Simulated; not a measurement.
(001) slab cut from the bulk of HfS2, 15 Å of vacuum:

```yaml
crystal:
  lattice:
    - [3.59226, 0.00000, 0.00000]
    - [-1.79613, 3.11099, 0.00000]
    - [0.00000, 0.00000, 23.84573]
  atoms:
    - { symbol: S, position: [0.66667, 0.33333, 0.31452] }
    - { symbol: Hf, position: [0.00000, 0.00000, 0.37532] }
    - { symbol: S, position: [0.33333, 0.66667, 0.43611] }
    - { symbol: S, position: [0.66667, 0.33333, 0.56389] }
    - { symbol: Hf, position: [0.00000, 0.00000, 0.62468] }
    - { symbol: S, position: [0.33333, 0.66667, 0.68548] }
```

All numbers below come from DFT PBEsol, scalar-relativistic, plane waves, PAW. Cutoff 420 eV; k points 9×9×1 on the computed 6-atom cell (Γ-centred); Gaussian smearing, width 0.05 eV; no spin polarisation. The cell repeats along c with a dipole correction in the vacuum.

This base run converges in 8 iterations with a largest force of 0.019 eV/Å.

One setting at a time is then changed, some of them on purpose to poor values; changes count from the base run, energies are extrapolated to zero smearing, γ keeps the base's bulk energy, atoms stay where they are, a change of functional drops any dispersion correction, and risky runs are capped at 50 to 100 iterations.

Question: What does each change do? functional r2SCAN (500 eV); no dipole correction, vacuum of 5 Å; occupations fixed; k mesh 13×13×1; functional LDA; k mesh 1×9×1; at most 5 SCF iterations; spin: collinear.

Answer:
```tsv
change	outcome	SCF iterations	ΔE (meV/atom)	Δγ (J/m²)	largest force (eV/Å)	largest change of a force (eV/Å)
functional r2SCAN (500 eV)	converged with warnings	9			0.092	0.112
no dipole correction, vacuum of 5 Å	converged	8	-0.1	0.000	0.018	0.002
occupations fixed	converged	8	0.0	0.000	0.019	0.000
k mesh 13×13×1	converged	8	-0.4	-0.002	0.018	0.002
functional LDA	converged with warnings	8			0.299	0.280
k mesh 1×9×1	converged with warnings	11	+779.7	+3.353	1.493	1.487
at most 5 SCF iterations	not converged	5				
spin: collinear	converged with warnings	12	0.0	0.000	0.019	0.000
```

Spin–orbit coupling is left out, which can shift energies with elements as heavy as these.

Cost: 9 runs of about 2.8 core-minutes in all, on Arm Neoverse V2 (shared hosts).